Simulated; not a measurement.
# TeH6O6: ¹⁷O nuclear quadrupole resonance

Cell: a computed structure from the Materials Project (it need not be an observed phase).

Space group Fmm2 (No. 42); a = 7.7867, b = 8.9067, c = 7.4029 Å.

```
site  Wyckoff  site symmetry       x       y       z
  Te       4a            mm2  0.5000  0.5000  0.9759
  H2       8c            m..  0.5000  0.2568  0.6154
  H3       8d            .m.  0.3165  0.5000  0.6037
  H4       8d            .m.  0.3907  0.5000  0.3422
  O8       4a            mm2  0.5000  0.5000  0.7269
  O9       8c            m..  0.5000  0.2174  0.4911
 O10       8d            .m.  0.2521  0.5000  0.4861
 O11       4a            mm2  0.5000  0.5000  0.2618
```

One atom of each set is listed; the run and its k-mesh use a cell of 13 atoms with edges of 5.79, 5.37, 5.92 Å.

Method: Kohn–Sham DFT, PBE, plane waves and PAW, scalar-relativistic, 420 eV cutoff, Γ-centred 5×5×5 k-points, Fermi–Dirac smearing 0.02 eV.

¹⁷O: I = 5/2, Q = -25.58 mb (year-2017 value). Static lattice, zero field.

Q: At which frequencies do the ¹⁷O NQR lines lie?

A: For I = 5/2 and η = 0 the lines are 3|C_Q|/20 and twice that; η pulls their ratio below 2. At large η the states mix, and weaker lines appear at sums of the main ones; lines under 5 % of the strongest are left out.

```
site  atoms  V_zz (10²¹ V/m²)  C_Q (MHz)     η  line frequencies (MHz)
  O8      1             14.21      -8.79  0.23              1.39, 2.61
  O9      2            -15.45       9.56  0.80        2.21, 2.61, 4.82
 O10      2            -14.82       9.16  0.67              1.92, 2.56
 O11      1            -15.85       9.80  0.03              1.47, 2.94
```

At O8 V_zz points along its bond to Te (within 1°). At O10 V_zz stands upright on the plane of its two bonds (within 1°). At O11 V_zz stands upright on the plane through its three neighbours (within 1°).

Without spin–orbit coupling the gradients at and beside Te can be off by some per cent, at some sites by more.

Hardware: 1 thread of Arm Neoverse V1 (aarch64; 8 cores open to the job, memory cap 2.5 GiB, no GPU), a shared host with a load of 1.1 a core. Wall time 27 s, CPU time 27 s, peak memory 0.43 GiB.
